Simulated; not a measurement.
PbS with Sb replacing S: Gradients around a point defect

Defect: Sb replacing S, cell charge -1, 54 atoms; a supercell of PbS (rock salt type, Fm-3m) built from a COD entry, with the ions relaxed around the defect (PBE).

Space group Fm-3m (No. 225); a = 17.7945 Å.

```csv
site,Wyckoff,site symmetry,x,y,z
Pb1,32f,.3m,0.3338,0.8338,0.8338
Pb2,24e,4m.m,0.5000,0.0000,0.8299
Pb6,48h,m.m2,0.8339,0.1661,0.0000
Pb27,4a,m-3m,0.0000,0.5000,0.5000
Sb,4b,m-3m,0.5000,0.0000,0.0000
S29,48i,m.m2,0.6678,0.1678,0.0000
S32,32f,.3m,0.8330,0.1670,0.1670
S42,24e,4m.m,0.0000,0.5000,0.3365
```

One atom of each set is listed; the run and its k-mesh use a cell of 54 atoms with edges of 12.58, 12.58, 12.58 Å.

All values are calculated (DFT, PBE, plane waves and PAW, scalar-relativistic, 420 eV cutoff, Γ-centred 2×2×2 k-points, Fermi–Dirac smearing 0.01 eV, cell charge -1), not measured.

V_zz is the principal component of the electric field gradient with the largest magnitude, η = (V_xx − V_yy)/V_zz and C_Q = eQV_zz/h.

Moments used: Q(121Sb) = -543.0 mb; Q(33S) = -69.40 mb. A dash for C_Q marks nuclei without such a moment.

Question: List the sites by distance from the defect with their parameters.

Answer: The run is not spin-polarised.

```json
{"site": "Sb", "atoms alike": "1", "distance (Å)": "0.00", "to the next image (Å)": "12.58", "V_zz (10²¹ V/m²)": "0.00", "η": "–", "C_Q (MHz)": "0"}
{"site": "Pb2", "atoms alike": "6", "distance (Å)": "3.03", "to the next image (Å)": "10.66", "V_zz (10²¹ V/m²)": "-31.2", "η": "0.00", "C_Q (MHz)": "–"}
{"site": "S29", "atoms alike": "12", "distance (Å)": "4.22", "to the next image (Å)": "8.36", "V_zz (10²¹ V/m²)": "-0.67", "η": "0.01", "C_Q (MHz)": "1.13"}
{"site": "Pb1", "atoms alike": "8", "distance (Å)": "5.12", "to the next image (Å)": "8.90", "V_zz (10²¹ V/m²)": "0.22", "η": "0.00", "C_Q (MHz)": "–"}
{"site": "S42", "atoms alike": "6", "distance (Å)": "5.99", "to the next image (Å)": "9.36", "V_zz (10²¹ V/m²)": "-0.82", "η": "0.00", "C_Q (MHz)": "1.38"}
{"site": "Pb6", "atoms alike": "12", "distance (Å)": "6.64", "to the next image (Å)": "6.64", "V_zz (10²¹ V/m²)": "2.26", "η": "0.94", "C_Q (MHz)": "–"}
{"site": "S32", "atoms alike": "8", "distance (Å)": "7.26", "to the next image (Å)": "7.26", "V_zz (10²¹ V/m²)": "-0.009", "η": "0.00", "C_Q (MHz)": "0.014"}
{"site": "Pb27", "atoms alike": "1", "distance (Å)": "8.90", "to the next image (Å)": "8.90", "V_zz (10²¹ V/m²)": "0.00", "η": "–", "C_Q (MHz)": "–"}
```

In the pure host every site is cubic and has no gradient, so all of these come from the defect and its images; values under about 0.05 can also be noise of the relaxation.

The impurity has 6 Pb at 3.03 Å.

The defect repeats with the cell of 54 atoms, so it feels its images. Pb6, S32 and Pb27 lie about as near to a second image as to the first, so V_zz and η there (zeros too) aren't those beside a lone defect. The relaxation keeps the site symmetry m-3m of the start, so the impurity can't leave its site; a start off the site could end lower. The gap on the mesh is only 0.19 eV, so the electronic state itself may be unsound. A uniform background compensates the cell's charge. Spin–orbit coupling is left out, which by the program's warning shifts gradients at and beside heavy atoms such as Pb by some per cent, and by up to a factor of two. With a gap of 0.2 eV on this mesh, small gradients can still move by 0.1 × 10²¹ V/m² or more as the k-mesh gets denser. Where η is near 1 the sign of V_zz means little.

A run of the calculation behind this (54 atoms in its input) took 98 s (wall time) on 4 threads of Intel Xeon Platinum 8488C (Sapphire Rapids), with a peak memory of 7 GiB. Command: `dft run input.yaml --threads 4 --pin off --max-ram 8192MiB --backend cpu --events-out ev --progress --plain --runs-dir out`. The machine was shared with other jobs. The program was a development build.
